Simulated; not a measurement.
# Mo4H2SeS8: reference runs

How does Mo4H2SeS8 come out in PBE? The cell is run as given.

All numbers are computed with an electronic-structure code; they aren't measurements. Logs are shortened: lines on timing, memory, paths and dates and some standing lists are left out, and cuts for length are marked.

### Step 1. The cell of the first run

The cell holds a slab with vacuum, 15 atoms: a = 6.326 Å, b = 6.326 Å, c = 21.003 Å, α = 90.00°, β = 90.00°, γ = 120.00°.

### Step 2. Single point, PBE

Contents of input.yaml:

```yaml
crystal:
  lattice:
    - [6.3260014271, 0.0, 0.0]
    - [-3.1630007137, 5.4784779403, 0.0]
    - [0.0, 0.0, 21.003493365]
  atoms:
    - { symbol: S, position: [0.6666666667, 0.3333333333, 0.3808890198] }
    - { symbol: S, position: [0.6666666667, 0.8333333333, 0.3808890198] }
    - { symbol: S, position: [0.1666666667, 0.3333333333, 0.3808890198] }
    - { symbol: S, position: [0.1666666667, 0.8333333333, 0.3808890198] }
    - { symbol: Mo, position: [0.3333333333, 0.1666666667, 0.4524034495] }
    - { symbol: Mo, position: [0.3333333333, 0.6666666667, 0.4524034495] }
    - { symbol: Mo, position: [0.8333333333, 0.1666666667, 0.4524034495] }
    - { symbol: Mo, position: [0.8333333333, 0.6666666667, 0.4524034495] }
    - { symbol: S, position: [0.6666666667, 0.3333333333, 0.5238887253] }
    - { symbol: S, position: [0.6666666667, 0.8333333333, 0.5238887253] }
    - { symbol: S, position: [0.1666666667, 0.3333333333, 0.5238887253] }
    - { symbol: S, position: [0.1666666667, 0.8333333333, 0.5238887253] }
    - { symbol: Se, position: [0.5, 0.5, 0.6467254341] }
    - { symbol: H, position: [0.523902362, 0.7539518708, 0.6467254341] }
    - { symbol: H, position: [0.7791691671, 0.6163559016, 0.6467254341] }
hamiltonian:
  xc: pbe
  pseudopotentials: { kind: paw }
kpoints:
  mp_grid: { grid: [5, 5, 1] }
scf:
  occupations: { method: fermi_dirac, width: 0.05 }
output:
  forces: true
  eigenvalues: true
efield:
  axis: 3
  dipole_correction: true
  ramp_width: 0.04
```

Potentials or basis: built-in PAW.

Run with:

```bash
dft run input.yaml --threads 4 --pin off --max-ram 11264MiB --backend cpu --events-out ev --progress --plain --runs-dir out
```

The program printed:

```text
Warning: RAYON_NUM_THREADS=4 ignored (pool sized by the plan → 4); use --threads N
Engine: dft, aarch64-unknown-linux-gnu
Pseudopotentials: kind: paw
Pseudopotential: S, paw, valence charge 6, recommended cutoff 420 eV (normal), S.paw
Pseudopotential: Mo, paw, valence charge 14, recommended cutoff 420 eV (normal), Mo.paw
Pseudopotential: Se, paw, valence charge 16, recommended cutoff 420 eV (normal), Se.paw
Pseudopotential: H, paw, valence charge 1, recommended cutoff 420 eV (normal), H.paw
Functional definition: PBE
  parameter kappa = 0.804
  parameter beta = 0.06672455060314922
  exchange = pbe_x(kappa = kappa, mu = beta*pi^2/3)
  correlation = pbe_c(beta = beta)
Crystal: 15 atoms, lattice volume = 727.915 Å³
Basis set: ecut = 420 eV, 14207 PW (Γ), exchange–correlation on 90×90×288 points (8 copies of the dense FFT grid, shifted against one another)
Bands: 76, of which v1, the nominal top of the filled ones, is band 61 counted from 1 (60 counted from 0)
Symmetry: 1 space group operations
Space group: P1 (ITA 1), of the structure as read, at distance tolerance 9.0e-5 Å
k-points: 13 of 25 (time reversal used)
Non-local potential: S, projectors of the file, l = 0: 2, l = 1: 2, l = 2: 2
Non-local potential: Mo, projectors of the file, l = 0: 3, l = 1: 2, l = 2: 2, l = 3: 1
Non-local potential: Se, projectors of the file, l = 0: 2, l = 1: 2, l = 2: 3, l = 3: 1
Non-local potential: H, projectors of the file, l = 0: 2, l = 1: 1
PAW form: soft (Blöchl's): semilocal exchange-correlation on the pseudo side does not see the compensation charge
PAW one-centre angular grid: S, 110 points (default); XC on 64 Gauss nodes
PAW one-centre angular grid: Mo, 590 points (default); XC on 64 Gauss nodes
PAW one-centre angular grid: Se, 590 points (default); XC on 64 Gauss nodes
PAW one-centre angular grid: H, 110 points (default); XC on 64 Gauss nodes
Initial density: superposition of atomic densities (neutral atoms: chi_scale 0, normalization atom), corrected by the library's trained network
Initial wavefunctions: pseudopotential atomic-orbital guess
Functional: x = pbe(κ = 0.804, μ = 0.2195149727645171), c = pbe(β = 0.06672455060314922)
SCF iter   1: F=—  HF=-32551.118886 eV  |F-HF|=—  |Δ(HF+E_count)|=         —  Δρ=3.60e-3  dr2=1.22e-1  ethr=1.77e-3  p=0.072 e·Å  D=1.80e-2 V/Å  ΔV_dip=-0.38 eV  dr2_dipole=6.52e-3  V_vac-E_F(+/−)=4.71/5.09 eV  ⟨swp⟩=7.8  Hψ=4409  notcnv=0
efield: sawtooth ramp at fractional position 0.9938 (placed from the atoms, in the widest stretch of the axis that holds none; the zero of the levels goes with the place), width 0.0400; the density the first Hamiltonian is built on has a dipole p = 0.072 e·Å; the dipole correction subtracts the counter field D = 1.80e-2 V/Å, which shifts the + side's vacuum level by -0.38 eV against the − side's; the planar-averaged density in the ramp window peaks in size at 4.1e-5 e/Å³
preconditioner: auto → Resta (q_TF=auto, 2.026 Å⁻¹)  ε∞=3.2  [insulator: Δε(μ)=1.077 eV  Ē_g=8.217 eV  σ=0.050 eV  W_gap=1.00  n_scr=96 (ndim 8)  ℏωp=12.3 eV  f_vac=0.628  D(μ)=0.00/eV (n_scr^D=0)  ε∞_Penn≈3.2  vacuum switching on, ρ_ref=4.9e-3 e/Å³]
SCF iter   2: F=—  HF=-32551.136319 eV  |F-HF|=—  |Δ(HF+E_count)|=   1.74e-2  Δρ=2.41e-3  dr2=7.22e-2  ethr=9.98e-5  p=0.095 e·Å  D=2.36e-2 V/Å  ΔV_dip=-0.49 eV  dr2_dipole=6.16e-3  V_vac-E_F(+/−)=4.53/5.02 eV  ⟨swp⟩=3.0  Hψ=1792  notcnv=0  defer=60
SCF iter   3: F=—  HF=-32551.132045 eV  |F-HF|=—  |Δ(HF+E_count)|=   4.27e-3  Δρ=1.39e-3  dr2=7.54e-3  ethr=5.92e-5  p=0.070 e·Å  D=1.74e-2 V/Å  ΔV_dip=-0.37 eV  dr2_dipole=2.95e-4  V_vac-E_F(+/−)=4.62/4.99 eV  ⟨swp⟩=2.0  Hψ=1378  notcnv=0  defer=60
SCF iter   4: F=—  HF=-32551.141010 eV  |F-HF|=—  |Δ(HF+E_count)|=   8.96e-3  Δρ=8.03e-4  dr2=1.15e-2  ethr=6.18e-6  p=0.068 e·Å  D=1.68e-2 V/Å  ΔV_dip=-0.35 eV  dr2_dipole=1.97e-4  V_vac-E_F(+/−)=4.60/4.95 eV  ⟨swp⟩=2.1  Hψ=1481  notcnv=0  defer=60
SCF iter   5: F=—  HF=-32551.140117 eV  |F-HF|=—  |Δ(HF+E_count)|=   8.93e-4  Δρ=1.20e-4  dr2=1.45e-4  ethr=6.18e-6  p=0.062 e·Å  D=1.55e-2 V/Å  ΔV_dip=-0.33 eV  dr2_dipole=6.13e-6  V_vac-E_F(+/−)=4.59/4.92 eV  ⟨swp⟩=2.0  Hψ=1245  notcnv=0  defer=60
SCF iter   6: F=—  HF=-32551.140130 eV  |F-HF|=—  |Δ(HF+E_count)|=   1.30e-5  Δρ=6.66e-5  dr2=7.02e-5  ethr=1.19e-7  p=0.061 e·Å  D=1.52e-2 V/Å  ΔV_dip=-0.32 eV  dr2_dipole=2.70e-6  V_vac-E_F(+/−)=4.59/4.91 eV  ⟨swp⟩=2.7  Hψ=1700  notcnv=0  defer=60
SCF iter   7: F=—  HF=-32551.140087 eV  |F-HF|=—  |Δ(HF+E_count)|=   4.35e-5  Δρ=2.72e-5  dr2=1.37e-5  ethr=5.75e-8  p=0.061 e·Å  D=1.52e-2 V/Å  ΔV_dip=-0.32 eV  dr2_dipole=8.32e-7  V_vac-E_F(+/−)=4.59/4.91 eV  ⟨swp⟩=2.0  Hψ=1322  notcnv=0  defer=60
SCF iter   8: F=—  HF=-32551.140087 eV  |F-HF|=—  |Δ(HF+E_count)|=   1.62e-7  Δρ=1.28e-5  dr2=1.28e-6  ethr=1.13e-8  p=0.061 e·Å  D=1.51e-2 V/Å  ΔV_dip=-0.32 eV  dr2_dipole=2.11e-8  V_vac-E_F(+/−)=4.59/4.91 eV  ⟨swp⟩=2.0  Hψ=1240  notcnv=0  defer=60
SCF iter   9: F=-32551.140088 eV  HF=-32551.140088 eV  |F-HF|=1.02e-8  |Δ(HF+E_count)|=   6.70e-7  Δρ=2.71e-6  dr2=6.87e-8  ethr=8.20e-11  p=0.061 e·Å  D=1.51e-2 V/Å  ΔV_dip=-0.32 eV  dr2_dipole=3.21e-11  V_vac-E_F(+/−)=4.59/4.91 eV  ⟨swp⟩=11.5  Hψ=5484  notcnv=0
SCF 1 converged in 9 iterations: F = -32551.140088 eV  dr2 = 6.87e-8
SCF converged after 9 iterations
Free energy (F): -32551.140088 eV
Harris-Foulkes:  -32551.140088 eV  (|F-HF|=1.02e-8)
Internal energy: -32551.140085 eV  (E = F + TS)
E sigma→0 (E₀):  -32551.140087 eV
Entropy (-TS):   -0.000002 eV (-0.000 meV/atom)
Fermi energy:    0.550429 eV
Dipole field:    D = 0.015149 V/Å  (p = 0.060939 e·Å, saw-weighted, corrected)
Work function:   Φ+ = 4.5900 eV   Φ− = 4.9082 eV
Levels:          The Fermi level and band energies are counted from a zero that moves with the ramp; work functions are not
--- Per-component energies (eV) ---
  E_band       = -2277.353898
  E_kinetic    = 2783.047894
  E_local      = -79116.093018  (includes V_loc(G=0)·N_el)
  E_nonlocal   = 205.967029
  E_hartree    = 37996.307743
  E_xc         = -1640.020874
  E_vxc        = -1746.371713  (∫ρ·V_xc dr)
  E_paw        = -19520.011841  (= ΣΔE_a)
  E_vpaw       = -397.761584  (= ΣTr[D̂ρ^β])
  E_aug_tail   = -0.002800  (compensation charges beyond the density's cutoff)
  E_efield     = 0.000462  (sawtooth field / dipole correction)
  E_vefield    = 1.271767  (∫n·V_field dr)
  E_ewald      = 26739.665319
  E_smearing   = -0.000002  (= −TS)
  E_closure    = -0.000000  (closes the sum)
  Σ components = -32551.140088   (vs F -32551.140088, Δ=0.00e0)
--- Forces (eV/Å), atoms counted from 1 ---
  atom   1  S     -0.00741181     0.00468439    -1.39682139
  atom   2  S      0.00092212    -0.00815311    -1.40404199
  atom   3  S      0.00701253     0.00576240    -1.39473149
  atom   4  S     -0.00017411    -0.00082193    -1.40746568
  atom   5  Mo    -0.01263506     0.10746477     0.11664654
  atom   6  Mo     0.09354273    -0.04722619     0.09555424
  atom   7  Mo    -0.00162950    -0.01815072    -0.45061407
  atom   8  Mo    -0.09330435    -0.05182436     0.11204693
  atom   9  S      0.20923508    -0.14889240     1.16386734
  atom  10  S      0.02309288     0.31661405     0.98376491
  atom  11  S     -0.22406433    -0.10830212     1.18831416
  atom  12  S      0.00317782     0.00242396     1.39497350
  atom  13  Se     0.52171597     1.19394666     0.73772313
  atom  14  H      0.39685209    -0.92994868     0.16702595
  atom  15  H     -0.91631729    -0.31753583     0.09390556
  max |Σ_I F_I| component: 1.48e-4 eV/Å
--- Band table (eV; the first three rows and the last of 13) ---
  k-point 0: bands = ["-61.3644", "-61.3313", "-61.3288", "-61.2367", "-47.7058", "-47.6938", "-47.5097", "-47.4489", "-47.4119", "-35.7472", "-35.7109", "-35.7085", "-35.5346", "-35.4623", "-35.4598", "-35.4169", "-35.3995", "-35.3981", "-35.3690", "-35.2915", "-35.2905", "-14.9475", "-13.6008", "-13.1745", "-13.0023", "-12.9984", "-12.9704", "-12.7329", "-12.7299", "-12.7207", "-6.5691", "-6.5565", "-6.5465", "-6.4392", "-5.7193", "-5.5216", "-5.4605", "-5.2315", "-4.9712", "-4.8286", "-4.6360", "-4.0375", "-4.0056", "-3.9933", "-3.9238", "-3.5192", "-3.5185", "-2.6860", "-2.3419", "-2.3263", "-2.3006", "-2.2998", "-2.2505", "-1.6894", "-1.6880", "-1.6853", "-1.2816", "-1.2135", "-1.1885", "-0.8095", "-0.0048", "1.6946", "1.7186", "1.7191", "2.2545", "2.2744", "2.2827", "2.2834", "2.3504", "2.6892", "2.6958", "3.1318", "3.3366", "3.4964", "3.5161", "3.6418"]
  k-point 1: bands = ["-61.3611", "-61.3339", "-61.3289", "-61.2372", "-47.7058", "-47.6938", "-47.5097", "-47.4489", "-47.4119", "-35.7218", "-35.6885", "-35.6768", "-35.5274", "-35.4677", "-35.4601", "-35.4357", "-35.4225", "-35.3949", "-35.3707", "-35.3277", "-35.2999", "-14.7951", "-13.5752", "-13.2459", "-13.1426", "-13.0070", "-12.9739", "-12.7991", "-12.7199", "-12.7079", "-6.3888", "-6.3776", "-6.3635", "-6.2852", "-5.7144", "-5.5928", "-5.3588", "-5.2462", "-4.8804", "-4.7241", "-4.5835", "-4.0607", "-3.9112", "-3.8807", "-3.8435", "-3.8107", "-3.3564", "-3.1462", "-2.5339", "-2.4710", "-2.3445", "-2.3167", "-2.2681", "-2.1846", "-1.8639", "-1.8416", "-1.4441", "-1.1923", "-1.1417", "-0.7985", "-0.1299", "1.7003", "1.7361", "1.7555", "2.1190", "2.1436", "2.2673", "2.2802", "2.3916", "2.4948", "2.5730", "3.2527", "3.3204", "3.4224", "3.5079", "3.6209"]
  k-point 2: bands = ["-61.3531", "-61.3411", "-61.3290", "-61.2381", "-47.7058", "-47.6938", "-47.5097", "-47.4489", "-47.4119", "-35.6764", "-35.6391", "-35.5864", "-35.5097", "-35.4853", "-35.4841", "-35.4828", "-35.4602", "-35.4071", "-35.3798", "-35.3733", "-35.3172", "-14.3762", "-13.8085", "-13.4672", "-13.1164", "-13.0199", "-13.0095", "-12.9114", "-12.7035", "-12.6896", "-6.0608", "-6.0369", "-5.9949", "-5.9614", "-5.7339", "-5.7284", "-5.3969", "-4.8228", "-4.6227", "-4.4992", "-4.4137", "-4.3638", "-4.0897", "-3.8950", "-3.8359", "-3.7350", "-3.5382", "-3.3571", "-3.3419", "-3.0418", "-2.9113", "-2.3375", "-2.2417", "-2.1397", "-2.0137", "-1.7211", "-1.4858", "-1.2205", "-1.1796", "-0.9987", "-0.5414", "1.6920", "1.7160", "1.8098", "1.8860", "1.9567", "2.1249", "2.2298", "2.3324", "2.4178", "2.7708", "2.8224", "3.0101", "3.1452", "3.5407", "3.7142"]
  k-point 12: bands = ["-61.3559", "-61.3364", "-61.3310", "-61.2379", "-47.7058", "-47.6938", "-47.5097", "-47.4489", "-47.4119", "-35.6857", "-35.6330", "-35.6318", "-35.5151", "-35.4942", "-35.4752", "-35.4631", "-35.4315", "-35.4077", "-35.3734", "-35.3726", "-35.3166", "-14.5093", "-13.5917", "-13.4069", "-13.3433", "-13.0902", "-12.8587", "-12.8377", "-12.8032", "-12.6355", "-6.1400", "-6.1166", "-6.0716", "-6.0062", "-5.9579", "-5.4907", "-5.1405", "-5.0213", "-4.8186", "-4.5943", "-4.4693", "-4.2576", "-4.1072", "-3.8844", "-3.8292", "-3.6362", "-3.5843", "-3.3724", "-3.0858", "-3.0573", "-2.5107", "-2.4975", "-2.3906", "-2.1130", "-1.9637", "-1.6301", "-1.4354", "-1.4262", "-0.9872", "-0.8521", "-0.4156", "1.4398", "1.6800", "1.7465", "1.9617", "2.0107", "2.0469", "2.1123", "2.2107", "2.7617", "2.8475", "2.9112", "3.0418", "3.1240", "3.5555", "3.8457"]
```

It took 23 s on 4 threads of Arm Neoverse V1, shared host; peak memory 1.8 GiB.

Results:

| Property | Result |
| --- | --- |
| Free energy | -32551.1401 eV |
| Largest force | 1.497 eV/Å |
| Band gap on the k mesh | 1.18 eV, indirect (least direct gap 1.70 eV) |
| Work function of the upper face | 4.59 eV |
| Work function of the lower face | 4.91 eV |
| Dipole across the slab | 0.061 e·Å |

Forces in eV/Å, atoms in the order of the input:
```
S   -0.007  0.005 -1.397
S    0.001 -0.008 -1.404
S    0.007  0.006 -1.395
S    0.000 -0.001 -1.407
Mo  -0.013  0.107  0.117
Mo   0.094 -0.047  0.096
Mo  -0.002 -0.018 -0.451
Mo  -0.093 -0.052  0.112
S    0.209 -0.149  1.164
S    0.023  0.317  0.984
S   -0.224 -0.108  1.188
S    0.003  0.002  1.395
Se   0.522  1.194  0.738
H    0.397 -0.930  0.167
H   -0.916 -0.318  0.094
```

Caveat: odd divisions of the mesh miss points on the zone boundary, where band edges often lie, so the gap on the mesh can be too wide.
